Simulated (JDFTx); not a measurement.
**SrB6: single point with LDA**

**What was measured.**

“Bulk Band Gaps in Divalent Hexaborides”, 2001, arxiv:cond-mat/0107429 reports, for a bulk crystal of SrB6: band gap 1.15 ± 0.1 eV.

Crystal: SrB6.

```
Sr B
1.0
     4.19000    0.00000    0.00000
     0.00000    4.19000    0.00000
     0.00000    0.00000    4.19000
Sr B
1 6
Direct
  0.00000 0.00000 0.00000
  0.50000 0.79300 0.50000
  0.50000 0.20700 0.50000
  0.79300 0.50000 0.50000
  0.20700 0.50000 0.50000
  0.50000 0.50000 0.79300
  0.50000 0.50000 0.20700
```

* Program: JDFTx 1.7.0 (patched build)
* Task: single point
* Functional: LDA
* Potentials or basis: PseudoDojo-SR-LDA-0.4.1-standard with smoothed tails
* Cutoff: 1034 eV
* Density cutoff: 8272 eV
* k mesh: 6 × 6 × 6
* Occupations: fermi-dirac, width 0.05 eV
* Spin: no spin polarisation

```yaml
Pressure: -4.8 GPa
Largest_force: 0.770 eV/Å
Band_gap_on_the_k_mesh: 0.08 eV, direct
Loewdin_charges: Sr +1.88; B -0.28 e
```

Forces on the atoms (eV/Å):
```
Sr   0.000  0.000  0.000
B    0.000  0.770  0.000
B    0.000 -0.770  0.000
B    0.770  0.000  0.000
B   -0.770  0.000  0.000
B    0.000  0.000  0.770
B    0.000  0.000 -0.770
```

Levels at points of the mesh, in eV from the valence-band top:
```tsv
k point	band 10	band 11	band 12	band 13	band 14	band 15	band 16	band 17	band 18	band 19
(0.00, 0.00, 0.00)	-4.80	-4.80	-0.34	-0.34	-0.34	3.07	3.07	3.07	4.15	4.15
(0.00, 0.00, 0.50)	-4.35	-2.02	-2.02	-1.46	0.00	0.08	3.75	3.75	4.55	5.17
(0.00, 0.50, 0.50)	-4.53	-2.56	-2.56	-1.18	-1.18	3.56	3.56	5.29	5.38	5.91
(0.50, 0.50, 0.50)	-3.60	-3.60	-0.87	-0.87	-0.87	5.16	5.47	6.86	6.88	7.14
```

Wall time 3.6 min on 1 thread of Arm Neoverse V1 (shared host), peak memory 0.21 GiB.

Against the measured gap of SrB6, 1.15 eV (“Bulk Band Gaps in Divalent Hexaborides”, 2001, arxiv:cond-mat/0107429), the calculated 0.08 eV is off by -1.07 eV. So large a miss can be the level of theory's own, or it may mean another phase, state or a wrong row. Spin-orbit coupling on Sr is left out. The value is that of LDA on a finite k mesh, which can miss the band edges, without temperature or zero-point motion. Semilocal functionals fall short of measured gaps as a rule.

Caveat: the empty levels aren't tightly converged.
